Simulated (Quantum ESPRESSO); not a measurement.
MoPt: band structure with PBEsol

MoPt:

```
CELL_PARAMETERS angstrom
2.82147 0.00000 0.00000
-1.41074 2.44347 0.00000
0.00000 0.00000 4.52709
ATOMIC_POSITIONS crystal
Pt 0.33333 0.66667 0.50000
Mo 0.66667 0.33333 0.00000
```

The cell comes from a database or a generator and needn't be the stable form of this composition.

| Property | Result |
| --- | --- |
| Program | Quantum ESPRESSO 7.5 |
| Task | band structure |
| Functional | PBEsol |
| Potentials or basis | GBRV 1.5 PBEsol |
| Cutoff | 612 eV |
| Density cutoff | 4898 eV |
| k mesh | 11 × 11 × 6 |
| Occupations | fermi-dirac, width 0.05 eV |
| Spin | no spin polarisation |
| Mixing beta | 0.5 |
| Most SCF iterations | 120 |
| SCF threshold | 4e-10 Ry |

```
Pressure               : -11.9 GPa
Band gap on the k mesh : none (metal or under the smearing width)
```

Stress tensor (GPa, compression positive):
```
-12.09   0.00   0.00
  0.00 -12.09   0.00
  0.00   0.00 -11.40
```

Levels at the corners of the path, in eV from the Fermi level:
| point | band 13 | band 14 | band 15 | band 16 | band 17 | band 18 |
| --- | --- | --- | --- | --- | --- | --- |
| Γ | -2.36 | -2.36 | -0.69 | -0.69 | 0.26 | 2.09 |
| M | -2.12 | -1.51 | -0.42 | 2.32 | 2.76 | 3.82 |
| K | -1.95 | -0.70 | 0.52 | 1.36 | 1.40 | 4.13 |
| Γ | -2.36 | -2.36 | -0.69 | -0.69 | 0.26 | 2.09 |
| A | -2.65 | -2.65 | -2.08 | 0.08 | 0.08 | 2.01 |
| L | -0.85 | -0.49 | 0.61 | 0.98 | 1.81 | 3.60 |
| H | -1.64 | -1.16 | -0.57 | 0.17 | 2.16 | 6.29 |
| A | -2.65 | -2.65 | -2.08 | 0.08 | 0.08 | 2.01 |
| L | -0.85 | -0.49 | 0.61 | 0.98 | 1.81 | 3.60 |
| M | -2.12 | -1.51 | -0.42 | 2.32 | 2.76 | 3.82 |
| K | -1.95 | -0.70 | 0.52 | 1.36 | 1.40 | 4.13 |
| H | -1.64 | -1.16 | -0.57 | 0.17 | 2.16 | 6.29 |

It took 24 s on 2 MPI ranks on Arm Neoverse V2 (shared host), peak memory 0.2 GiB a rank.

Caveat: spin-orbit coupling is left out, which moves the levels of the heavy elements.
